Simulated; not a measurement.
Notes on KInTe₂

```xyz
8
Lattice="-4.2815 4.2815 3.7136 4.2815 -4.2815 3.7136 4.2815 4.2815 -3.7136" Properties=species:S:1:pos:R:3 pbc="T T T"
In    0.0000    4.2815    1.8568
In    4.2815    0.0000    1.8568
Te    1.5157    5.7972    0.0000
Te    2.7659    1.5157    0.0000
Te    2.7659   -1.5157    3.7136
Te    1.5157    2.7659    3.7137
K     0.0000    0.0000    1.8568
K     0.0000    0.0000    5.5705
```

Single point with r2SCAN, no spin polarisation. Cutoff 500 eV, PAW datasets, 5×5×5 Γ-centred k mesh, fermi-dirac filling (width 0.1 eV).

**Formation energy.** -0.89 eV an atom against the elements' usual phases (free molecules for gases, crystals otherwise, with no correction for O₂ or N₂), so it is bound against them; other compounds may still compete. Relaxing would lower it.
**Electronic structure.** The gap is 1.30 eV, indirect (the least direct gap found is 1.52 eV).
**Forces.** The largest is on Te3 (and as large on other atoms): 0.07 eV/Å, components (-0.05, -0.05, 0.00). It makes 41° with the line to a nearest neighbour, In1 at 2.84 Å, pointing towards it.
**Charges.** Bader charges in e: K +0.80, In +0.83, Te -0.82. In the mean In gives up most and Te takes most.

Origin: a database entry at a rescaled volume. Caveats: no spin-orbit coupling, which can shift this gap by tenths of an eV; the mesh misses a band edge that the path finds.

The run behind this (8 atoms in its input) took 2.9 min of wall time on one thread (processor not recorded). Command: `dft run input.yaml --threads 1 --pin off --max-ram 2560MiB --backend cpu --events-out ev --progress --plain --runs-dir out`. The program was a development build.
